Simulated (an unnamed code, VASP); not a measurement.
Given: the input of a run of VASP 6.6.1 on CaO2.

Contents of INCAR:

```
PREC = Accurate ; ENCUT = 520
EDIFF = 1E-7 ; ISMEAR = -1
SIGMA = 0.05 ; LREAL = F
LASPH = T ; NELM = 100
ALGO = Normal ; ISIF = 2
LWAVE = F ; LCHARG = F
GGA = PE ; NBANDS = 18
```

File KPOINTS:

```
regular mesh
0
Gamma
  11 11 11
```

File POSCAR:

```
CaO2
1.0
   -1.6179556210      1.6179556210      3.3121903506
    1.6179556210     -1.6179556210      3.3121903506
    1.6179556210      1.6179556210     -3.3121903506
Ca O
1 2
Direct
    0.5000000000      0.5000000000      0.0000000000
    0.1120490200      0.1120490200      0.0000000000
    0.8879509800      0.8879509800      0.0000000000
```

Potentials or basis: VASP PAW PBE potentials, release 64 (Ca_sv, O).

Launch:

```console
$ cat potpaw_PBE.64/Ca_sv/POTCAR potpaw_PBE.64/O/POTCAR > POTCAR
$ mpirun -np 1 vasp_std > vasp.out
```

Problem. Translate it to the unnamed code. Potentials there: unnamed-code PAW.

Solution. As run (the cutoff follows the program's own potentials):

Contents of input.yaml:

```yaml
crystal:
  lattice:
    - [-1.617955621, 1.617955621, 3.3121903506]
    - [1.617955621, -1.617955621, 3.3121903506]
    - [1.617955621, 1.617955621, -3.3121903506]
  atoms:
    - { symbol: Ca, position: [0.5, 0.5, 0.0] }
    - { symbol: O, position: [0.11204902, 0.11204902, 0.0] }
    - { symbol: O, position: [0.88795098, 0.88795098, 0.0] }
hamiltonian:
  xc: pbe
  pseudopotentials: { kind: paw }
kpoints:
  mp_grid: { grid: [11, 11, 11] }
scf:
  occupations: { method: fermi_dirac, width: 0.05 }
output:
  forces: true
  stress: true
  eigenvalues: true
```

Potentials or basis: unnamed-code PAW.

Command:

```console
$ dft run input.yaml --threads 2 --pin off --max-ram 5120MiB --backend cpu --events-out ev --progress --plain --runs-dir out
```

Both were run:

|  | VASP | unnamed code | unnamed code less VASP |
| --- | --- | --- | --- |
| gap on the k mesh at the Fermi level (eV) | 3.09 | 3.11 | +0.012 |
| least direct gap on the mesh (eV) | 3.13 | 3.13 | +0.008 |
| pressure (GPa) | 8.6 | 7.6 | -0.99 |
| largest component of the traceless stress (GPa) | 1.05 | 0.66 | -0.391 |
| rms of the force components (eV/Å) | 0.260 | 0.159 | -0.1003 |

Atom by atom the forces differ by 0.100 eV/Å (rms over components). The functional is the same, so the differences come from potentials, cutoffs and numerics.

Caveats: an odd mesh through Γ misses points on the zone boundary, where band edges often lie (VASP); odd divisions of the mesh miss points on the zone boundary, where band edges often lie, so the gap on the mesh can be too wide (unnamed code); the pressure holds a Pulay correction of +0.7 GPa for the finite cutoff (unnamed code).

Run times:

|  | VASP | unnamed code |
| --- | --- | --- |
| wall time | not given | 2 s |
| run on | 1 core | 2 threads |
| processor | Intel Xeon Platinum 8488C (Sapphire Rapids) | Arm Neoverse V1 |
| launch command | `mpirun -np 1 vasp_std > vasp.out` | `dft run input.yaml --threads 2 --pin off --max-ram 5120MiB --backend cpu --events-out ev --progress --plain --runs-dir out` |

Each time is that of a single run on a host shared with other jobs, which can slow it. A time includes anything else that the run computed. The unnamed code was a development build.
